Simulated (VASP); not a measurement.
Crystal: RuN2.

```
CELL_PARAMETERS angstrom
4.11322 0.00000 0.00000
0.00000 4.93130 0.00000
0.00000 0.00000 2.71709
ATOMIC_POSITIONS crystal
Ru 0.50000 0.50000 0.50000
Ru 0.00000 0.00000 0.00000
N 0.87939 0.59116 0.00000
N 0.62061 0.09116 0.50000
N 0.12061 0.40884 0.00000
N 0.37939 0.90884 0.50000
```

The cell comes from a database or a generator and needn't be the stable form of this composition.

* Program: VASP 6.6.1
* Task: single point
* Functional: PBE
* Potentials or basis: VASP PAW PBE potentials, release 64 (Ru_pv, N)
* Cutoff: 520 eV
* k mesh: 7 × 6 × 10
* Occupations: fermi-dirac, width 0.05 eV
* Spin: no spin polarisation

On this cell: pressure -2.5 GPa; largest force 0.156 eV/Å; band gap on the k mesh none (metal or under the smearing width).

The same run follows on a disturbed copy (atoms moved at random, drawn with an rms of 0.05 Å):

```xyz
6
Lattice="4.1132 0.0000 0.0000 0.0000 4.9313 0.0000 0.0000 0.0000 2.7171" Properties=species:S:1:pos:R:3 pbc="T T T"
Ru    2.0664    2.4254    1.3471
Ru   -0.0042   -0.0846   -0.0073
N     3.6038    2.9656   -0.0382
N     2.5162    0.5045    1.3116
N     0.5124    2.0068    0.0385
N     1.5687    4.4998    1.3644
```

Q: What changes?

A: The energy (extrapolated to zero smearing) moves by +42.0 meV/atom; pressure -1.9 GPa; largest force 2.248 eV/Å; band gap on the k mesh none (metal or under the smearing width).

Forces on the atoms (eV/Å):
```
Ru  -0.419  1.127  0.099
Ru  -0.051  2.247  0.035
N    0.747 -2.022  0.458
N    0.799 -1.192  0.299
N   -0.398  0.228 -0.588
N   -0.677 -0.387 -0.304
```

Stress tensor (GPa, compression positive):
```
-4.25  2.92  0.42
 2.92 -0.36  1.01
 0.42  1.01 -1.21
```

Of two timed runs behind this (PBE single point; inputs of 6 atoms), the shorter needed 2.5 min of wall time and the longer 7.6 min, on one MPI rank of Intel Xeon Platinum 8259CL (Skylake/Cascade Lake). Launch command: `mpirun -np 1 vasp_std > vasp.out`. The hosts were shared with other jobs.
